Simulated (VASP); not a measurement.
MgSe:

```
Mg Se
1.0
     0.00000    2.96893    2.96893
     2.96893    0.00000    2.96893
     2.96893    2.96893    0.00000
Mg Se
1 1
Direct
  0.00000 0.00000 0.00000
  0.25000 0.25000 0.25000
```

The cell comes from a database or a generator and needn't be the stable form of this composition.

- Program: VASP 6.6.1
- Task: relaxation of cell and atoms
- Functional: PBE
- Potentials or basis: VASP PAW PBE potentials, release 64 (Mg, Se)
- Cutoff: 600 eV
- k mesh: 8 × 8 × 8
- Occupations: gaussian, width 0.02 eV
- Spin: no spin polarisation

At the start: pressure 1.3 GPa; volume 26.17 Å³/atom.

Problem. How do energy, volume and symmetry change on relaxing?

Solution. Over 3 steps the energy falls by 3.0 meV/atom and the volume is 26.90 Å³/atom (+2.8 %); space group F-43m (No. 216, to 0.05 Å).

The path:
```tsv
step	energy change (eV)	largest force (eV/Å)	pressure (GPa)	volume (Å³)
1	0.0000	0.0000	1.33	52.34
2	-0.0058	0.0000	-0.18	54.01
3	-0.0059	0.0000	0.00	53.79
```

Final structure:
```xyz
2
Lattice="0.0000 2.9962 2.9962 2.9962 0.0000 2.9962 2.9962 2.9962 0.0000" Properties=species:S:1:pos:R:3 pbc="T T T"
Mg    0.0000    0.0000    0.0000
Se    1.4981    1.4981    1.4981
```

Timing: the PBE cell relaxation behind this (2 atoms in its input) took 17 s on one MPI rank of Intel Xeon 6975P-C (Granite Rapids). Command: `mpirun -np 1 vasp_std > vasp.out`. The host was shared, so the time is rough.
